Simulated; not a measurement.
**How much do the gradients of Mg3Si2H4O9 depend on the method?**

Cell: an entry of the Crystallography Open Database (COD), its atoms then relaxed with PBE in this cell.

```cif
data_Mg3Si2H4O9
_symmetry_space_group_name_H-M 'P31m'
_symmetry_Int_Tables_number 157
_cell_length_a 5.3260
_cell_length_b 5.3260
_cell_length_c 7.2880
_cell_angle_alpha 90.000
_cell_angle_beta 90.000
_cell_angle_gamma 120.000
loop_
_atom_site_label
_atom_site_type_symbol
_atom_site_symmetry_multiplicity
_atom_site_Wyckoff_symbol
_atom_site_fract_x
_atom_site_fract_y
_atom_site_fract_z
Mg Mg 3 c 0.3313 0.0000 0.4600
Si Si 2 b 0.3333 0.6667 0.0755
H6 H 3 c 0.6504 0.0000 0.7263
H9 H 1 a 0.0000 0.0000 0.1732
O10 O 2 b 0.3333 0.6667 0.2955
O12 O 3 c 0.5158 0.0000 0.9903
O15 O 3 c 0.6649 0.0000 0.5938
O18 O 1 a 0.0000 0.0000 0.3056
```

One atom of each set is listed.

First run. Level of theory: DFT, PBE, plane waves and PAW, scalar-relativistic, 420 eV cutoff, Γ-centred 5×5×3 k-points, Fermi–Dirac smearing 0.02 eV.

```csv
site,V_zz (10²¹ V/m²),η
Mg,0.67,0.77
Si,-2.07,0.00
H6,4.23,0.01
H9,4.56,0.00
O10,5.28,0.00
O12,9.23,0.30
O15,12.64,0.00
O18,13.92,0.00
```

Second run. The same atoms and settings, except that the functional is r2SCAN and the cutoff is 500 eV.

Problem. What does the second run give?

Solution. 

```tsv
site	V_zz	η	change of V_zz
Mg	0.67	0.77	0.00
Si	-2.13	0.00	-0.06
H6	4.15	0.01	-0.08
H9	4.49	0.00	-0.07
O10	5.19	0.00	-0.09
O12	9.14	0.29	-0.09
O15	13.03	0.00	+0.39
O18	14.44	0.00	+0.52
```

The largest change of V_zz is on O18, from 13.92 to 14.44. In per cent, |V_zz| changes by -1 on Mg, +3 on Si, -2 on H, -2 to +4 on O (all sites that start above 0.5).

The entry's hydrogen positions were far off; the other atoms hardly move on relaxation.
For the second run: The largest force is 0.4 eV/Å, so the atoms aren't at the calculated equilibrium and relaxing them would move these values.

Run times: of two timed runs behind this (inputs of 18 atoms), the shorter took 47 s of wall time and the longer 82 s, on one thread of Intel Xeon Platinum 8488C (Sapphire Rapids). Launch command: `dft run input.yaml --threads 1 --pin off --max-ram 2560MiB --backend cpu --events-out ev --progress --plain --runs-dir out`. The hosts were shared with other jobs. The program was a development build.
